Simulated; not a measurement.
# HgO: the cost of one run

Computed with an electronic-structure code (DFT PBE+D3(BJ), scalar-relativistic, plane waves, PAW, unless a step's input says otherwise).

**1. The starting structure**

The structure is trigonal, space group P3_121 (No. 152). Conventional cell: a = 3.615 Å, b = 3.615 Å, c = 8.835 Å, α = 90.00°, β = 90.00°, γ = 120.00°. Hg (site symmetry 2) has 2 O at 2.06 Å as nearest neighbours. O (site symmetry 2) has 2 Hg at 2.06 Å as nearest neighbours.

Coordinates:

```cif
data_structure
_symmetry_space_group_name_H-M 'P3_121'
_symmetry_Int_Tables_number 152
_cell_length_a 3.6150
_cell_length_b 3.6150
_cell_length_c 8.8354
_cell_angle_alpha 90.000
_cell_angle_beta 90.000
_cell_angle_gamma 120.000
_cell_volume 99.99
loop_
_atom_site_label
_atom_site_type_symbol
_atom_site_symmetry_multiplicity
_atom_site_Wyckoff_symbol
_atom_site_fract_x
_atom_site_fract_y
_atom_site_fract_z
_atom_site_occupancy
Hg1 Hg 3 a 0.24027 0.24027 0.00000 1
O1 O 3 b 0.54061 0.54061 0.50000 1
```

It goes back to an entry of the Materials Project, which need not be the stable form.

No relaxation comes first: the listed cell is the starting point.

**2. Reference: the perfect supercell**

The input, input.yaml:

```yaml
crystal:
  lattice:
    - [-5.4224793914, -3.1306699363, 0.0]
    - [5.4224793914, -3.1306699362, 0.0]
    - [0.0, 0.0, 8.835367634]
  atoms:
    - { symbol: Hg, position: [0.5064851333, 0.2532425667, 0.5] }
    - { symbol: Hg, position: [0.1731518, 0.5865759, 0.5] }
    - { symbol: Hg, position: [0.8398184667, 0.9199092333, 0.5] }
    - { symbol: Hg, position: [0.4134241, 0.8268482, 0.1666666667] }
    - { symbol: Hg, position: [0.0800907667, 0.1601815333, 0.1666666667] }
    - { symbol: Hg, position: [0.7467574333, 0.4935148667, 0.1666666667] }
    - { symbol: Hg, position: [0.4134241, 0.5865759, 0.8333333333] }
    - { symbol: Hg, position: [0.0800907667, 0.9199092333, 0.8333333333] }
    - { symbol: Hg, position: [0.7467574333, 0.2532425667, 0.8333333333] }
    - { symbol: O, position: [0.3062623733, 0.1531311867, 0.0] }
    - { symbol: O, position: [0.97292904, 0.48646452, 0.0] }
    - { symbol: O, position: [0.6395957067, 0.8197978533, 0.0] }
    - { symbol: O, position: [0.51353548, 0.02707096, 0.6666666667] }
    - { symbol: O, position: [0.1802021467, 0.3604042933, 0.6666666667] }
    - { symbol: O, position: [0.8468688133, 0.6937376267, 0.6666666667] }
    - { symbol: O, position: [0.51353548, 0.48646452, 0.3333333333] }
    - { symbol: O, position: [0.1802021467, 0.8197978533, 0.3333333333] }
    - { symbol: O, position: [0.8468688133, 0.1531311867, 0.3333333333] }
  symmetry: { detect: false }
basis:
  ecutwfc: 420
kpoints:
  mp_grid: { grid: [2, 2, 2], shift: [0.5, 0.5, 0.5] }
hamiltonian:
  xc: pbe
  dispersion: d3bj
scf:
  occupations: { method: gaussian, width: 0.1 }
output:
  forces: true
  stress: true
  eigenvalues: true
```

Launch:

```sh
> dft run input.yaml --threads 4 --pin off --max-ram 5120MiB --backend cpu --events-out ev --progress --plain --runs-dir out
```

**Question.** How long does this run take on 4 threads of Arm Neoverse V1, shared host, and how much memory does it need?

About 4.4 s, with a peak of 0.99 GiB.
